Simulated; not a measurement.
## BaO: distorted cells

These are results of DFT PBEsol, scalar-relativistic, plane waves, PAW, not measurements.

Plane waves to 420 eV, a k mesh through Γ of 9×9×4 on the computed 4-atom cell and Gaussian smearing (0.02 eV); no spin polarisation.

Reference cell:

```yaml
crystal:
  lattice:
    - [3.81863, 0.00000, 0.00000]
    - [-1.90932, 3.30703, 0.00000]
    - [0.00000, 0.00000, 6.65420]
  atoms:
    - { symbol: Ba, position: [0.33333, 0.66667, 0.25000] }
    - { symbol: Ba, position: [0.66667, 0.33333, 0.75000] }
    - { symbol: O, position: [0.00000, 0.00000, 0.50000] }
    - { symbol: O, position: [0.00000, 0.00000, 0.00000] }
```

Each variant moves atoms of this cell by the vectors given, if any (Å), and then applies a symmetric strain (tensor components, Cartesian axes). The reference cell isn't relaxed at this level. Energies are per atom at zero smearing, counted from the lowest variant. Pressure is positive in compression.

1. strain (xx yy zz yz xz xy, %) -1.85 -1.84 -2.59 0.17 0.50 0.13; moves: Ba1 (-0.146, 0.083, 0.040); Ba2 (-0.013, -0.117, 0.118); O3 (0.060, -0.013, 0.207); O4 (0.098, 0.047, -0.366)
2. strain (xx yy zz yz xz xy, %) 4.38 5.23 4.05 0.72 1.00 -0.29; moves: Ba1 (0.240, 0.114, -0.132); Ba2 (-0.143, 0.061, 0.030); O3 (0.106, 0.086, 0.007); O4 (-0.202, -0.262, 0.094)
3. strain (xx yy zz yz xz xy, %) -2.92 -2.92 6.08 0.00 0.00 0.00
4. strain (xx yy zz yz xz xy, %) 1.46 1.46 10.46 0.00 0.00 0.00
5. no strain; moves: O4 (0.030, 0.033, 0.002)
6. strain (xx yy zz yz xz xy, %) 0.01 2.16 -1.68 1.67 -0.14 -1.48; moves: Ba1 (0.001, -0.015, -0.012); Ba2 (-0.007, 0.016, 0.006); O3 (0.036, 0.013, -0.009); O4 (-0.031, -0.013, 0.016)
7. strain (xx yy zz yz xz xy, %) -3.00 -4.66 -4.30 0.00 -1.00 0.00; moves: Ba1 (0.000, 0.099, 0.000); Ba2 (0.000, -0.174, 0.000); O3 (0.053, 0.038, 0.317); O4 (-0.053, 0.038, -0.317)
8. strain (xx yy zz yz xz xy, %) 4.79 4.79 -1.21 0.00 0.00 0.00

```csv
result,ΔE (meV/atom),P (GPa),largest force (eV/Å),gap on mesh (eV)
A,231.5,-5.78,2.50,2.30
B,342.7,10.78,4.07,1.27
C,177.0,-9.76,0.00,2.41
D,0.0,-3.74,0.06,2.47
E,79.6,-7.50,0.00,2.26
F,255.0,4.99,3.70,1.49
G,46.3,-4.46,0.00,2.43
H,9.3,-3.78,0.14,2.39
```

**Question.** Which variant gave which result?

**Answer.** A is 2, B is 7, C is 4, D is 5, E is 8, F is 1, G is 3, H is 6.

Spin-orbit coupling is left out, which matters for the bands of heavy elements. An odd mesh misses points on the zone edge, so a gap read on it can be too wide.

This form isn't the usual stable structure of the compound.

Run times: 8 timed runs behind this (PBEsol single point; inputs of 4 atoms) needed 7.5 to 61 s of wall time each (median 37 s), on one thread (processor not recorded). Launch command: `dft run input.yaml --threads 1 --pin off --max-ram 1331MiB --backend cpu --events-out ev --progress --plain --runs-dir out`. The program was a development build.
